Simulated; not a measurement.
A relaxation computed with an electronic-structure code, from input to last step.

```yaml
crystal:
  lattice:
    - [-2.0707608247, 2.0707608247, 3.4364698852]
    - [2.0707608247, -2.0707608247, 3.4364698852]
    - [2.0707608247, 2.0707608247, -3.4364698852]
  atoms:
    - { symbol: Sr, position: [0.0, 0.0, 0.0] }
    - { symbol: C, position: [0.4079580037, 0.4079580037, 0.0] }
    - { symbol: C, position: [0.5920419963, 0.5920419963, 0.0] }
basis:
  ecutwfc: 500
kpoints:
  mp_grid: { grid: [10, 10, 10] }
hamiltonian:
  xc: r2scan
scf:
  occupations: { method: gaussian, width: 0.02 }
output:
  forces: true
  stress: true
  eigenvalues: true
relax:
  adjacent_minimum: "off"
  f_tol: 0.01
  max_steps: 30
  cell: { stress_tol: 0.1, fix: [volume] }
```

```bash
dft run input.yaml --threads 1 --pin off --max-ram 2560MiB --backend cpu --events-out ev --progress --plain --runs-dir out
```

All numbers below come from DFT r2SCAN, scalar-relativistic, plane waves, PAW.

The volume is held at 1.03 times that of the relaxed cell.

Of 5 frames 4 are shown, positions in Å and forces in eV/Å; the SCF threshold varies from step to step. Steps run on the plane waves of an earlier cell, with a Pulay correction in the pressure. The basis is chosen afresh for the last frame, the zero of the energies, and at times for earlier ones too; energy and pressure step there, also at an unchanged geometry.

```xyz
3
Lattice="-2.0708 2.0708 3.4365 2.0708 -2.0708 3.4365 2.0708 2.0708 -3.4365" Properties=species:S:1:pos:R:3:forces:R:3 pbc="T T T" step=1 free_energy_over_end_meV_per_atom=1.69 pressure_GPa=-2.34
Sr    0.0000    0.0000    0.0000    0.0000    0.0000    0.0000
C     0.0000    0.0000    2.8039    0.0000    0.0000    0.8331
C     0.0000    0.0000    4.0691    0.0000    0.0000   -0.8331
3
Lattice="-2.0768 2.0768 3.4166 2.0768 -2.0768 3.4166 2.0768 2.0768 -3.4166" Properties=species:S:1:pos:R:3:forces:R:3 pbc="T T T" step=2 free_energy_over_end_meV_per_atom=0.08 pressure_GPa=-1.50
Sr    0.0000    0.0000    0.0000    0.0000    0.0000    0.0000
C     0.0000    0.0000    2.7887    0.0000    0.0000    0.1428
C     0.0000    0.0000    4.0445    0.0000    0.0000   -0.1428
3
Lattice="-2.0739 2.0739 3.4260 2.0739 -2.0739 3.4260 2.0739 2.0739 -3.4260" Properties=species:S:1:pos:R:3:forces:R:3 pbc="T T T" step=3 free_energy_over_end_meV_per_atom=0.01 pressure_GPa=-1.39
Sr    0.0000    0.0000    0.0000    0.0000    0.0000    0.0000
C     0.0000    0.0000    2.7992    0.0000    0.0000   -0.0390
C     0.0000    0.0000    4.0528    0.0000    0.0000    0.0390
3
Lattice="-2.0747 2.0747 3.4233 2.0747 -2.0747 3.4233 2.0747 2.0747 -3.4233" Properties=species:S:1:pos:R:3:forces:R:3 pbc="T T T" step=5 free_energy_over_end_meV_per_atom=0.00 pressure_GPa=-1.41
Sr    0.0000    0.0000    0.0000    0.0000    0.0000    0.0000
C     0.0000    0.0000    2.7962    0.0000    0.0000    0.0004
C     0.0000    0.0000    4.0503    0.0000    0.0000   -0.0004
```

The run took 48 s on 1 thread of Intel(R) Xeon(R) Platinum 8488C (Sapphire Rapids) (shared host), peak memory 0.65 GiB.